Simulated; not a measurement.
# TiAl3 on a mismatched substrate

These are results of DFT r2SCAN, scalar-relativistic, plane waves, PAW, not measurements. Run with 500 eV cutoff, 10×10×4 k-mesh, Gaussian smearing of 0.10 eV, no spin polarisation.

The relaxed crystal:

```xyz
8
Lattice="3.8240 0.0000 0.0000 0.0000 3.8240 0.0000 0.0000 0.0000 8.5638" Properties=species:S:1:pos:R:3 pbc="T T T"
Ti    0.0000    0.0000    0.0000
Ti    1.9120    1.9120    4.2819
Al    1.9120    1.9120    0.0000
Al    0.0000    1.9120    2.1410
Al    1.9120    0.0000    2.1410
Al    0.0000    0.0000    4.2819
Al    1.9120    0.0000    6.4229
Al    0.0000    1.9120    6.4229
```

The a-b plane is strained alike in both directions, as on a substrate, while c and the atoms relax within the symmetry that the strain leaves. Stress is positive in compression; energies are free energies at the smearing used, per atom. In a metal the modulus and the response of c depend on the k mesh and the smearing, and in simple metals such as Al they can be off by tens of per cent.

```csv
strain (%),c (Å),σ in plane (GPa),ΔE (meV/atom)
-3.0,8.6611,9.87,26.96
-2.0,8.6296,6.24,11.53
-1.0,8.5974,2.92,2.71
+0.0,8.5638,-0.08,0.00
+1.0,8.5310,-2.79,2.87
+2.0,8.4921,-5.16,10.76
+3.0,8.4500,-7.25,23.09
```

Problem. Get the biaxial modulus twice, from the stresses and from the energies of the innermost pair.

Solution. From stress: M = −Δσ/Δε = (2.92 − (-2.79)) / 0.020 = 286 GPa. Two in-plane directions each store σε/2, so the energy density is Mε²: M = (mean ΔE)/(V ε²) = 2.79 meV / (15.654 Å³ × 0.010²) × 0.16022 GPa Å³/meV = 286 GPa. The two agree.

Problem. How well does Mε², with M from the stresses, predict the outermost points?

Solution. 25.1 meV predicted against 27.0 computed at -3.0 %; 25.1 meV predicted against 23.1 computed at +3.0 %. Compression costs more than stretching, the usual sign of bonds that stiffen as they shorten.

Problem. How does c respond, and up to what thickness can a film with 1 % or 2 % misfit stay coherent on a thick substrate?

Solution. c answers with ε_c = −0.39 ε. In an isotropic solid that ratio is 2ν/(1 − ν), so ν = r/(2 + r) = 0.16. A film of thickness h stores Mε²h per area, 28.6 mJ/m² per nm at 1 %. The Matthews–Blakeslee balance for pure edge misfit dislocations, h = b/(8πf(1 + ν)) × (ln(h/b) + 1), with b taken as the in-plane vector a = 3.82 Å, solved by iteration, gives 4.6 nm at f = 1 % and 1.6 nm at 2 %. This is an isotropic estimate in which the moduli cancel; the real Burgers vector, glide system, anisotropy and slow kinetics can shift it by a factor of a few, mostly upward.

Cost: 7 runs of about 10 core-minutes in all, on Intel Xeon Platinum 8488C (Sapphire Rapids) (shared hosts).